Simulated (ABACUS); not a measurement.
Crystal: CdS (Hawleyite).

```
CELL_PARAMETERS angstrom
0.00000 2.91650 2.91650
2.91650 0.00000 2.91650
2.91650 2.91650 0.00000
ATOMIC_POSITIONS crystal
Cd 0.00000 0.00000 0.00000
S 0.75000 0.75000 0.75000
```

```yaml
Program: ABACUS 3.10.1
Task: single point
Functional: PBE
Potentials_or_basis: PseudoDojo NC SR 0.4.1 PBE standard
Cutoff: 1401 eV
Density_cutoff: 5606 eV
Basis: plane waves
k_mesh: 8 × 8 × 8
Occupations: fermi-dirac, width 0.05 eV
Spin: no spin polarisation
```

On this cell: largest force zero by symmetry; band gap on the k mesh 1.15 eV, direct.

The same run follows on a disturbed copy (atoms moved at random, drawn with an rms of 0.05 Å):

```
CELL_PARAMETERS angstrom
0.00000 2.91650 2.91650
2.91650 0.00000 2.91650
2.91650 2.91650 0.00000
ATOMIC_POSITIONS crystal
Cd 0.98965 0.02240 0.99660
S 0.74871 0.74711 0.74974
```

**Question.** What changes?

**Answer.** The energy moves by +11.0 meV/atom; largest force 0.534 eV/Å; band gap on the k mesh 1.14 eV, direct.

Forces on the atoms (eV/Å):
```
Cd  -0.369  0.249 -0.294
S    0.369 -0.249  0.294
```

Timing: of two timed runs behind this (PBE single point; inputs of 2 atoms), the shorter took 18 s of wall time and the longer 2.5 min, on 4 MPI ranks of Intel Xeon Platinum 8488C (Sapphire Rapids). Launch command: `OMP_NUM_THREADS=1 mpirun -np 4 abacus > log`. The hosts were shared, so the times are rough.
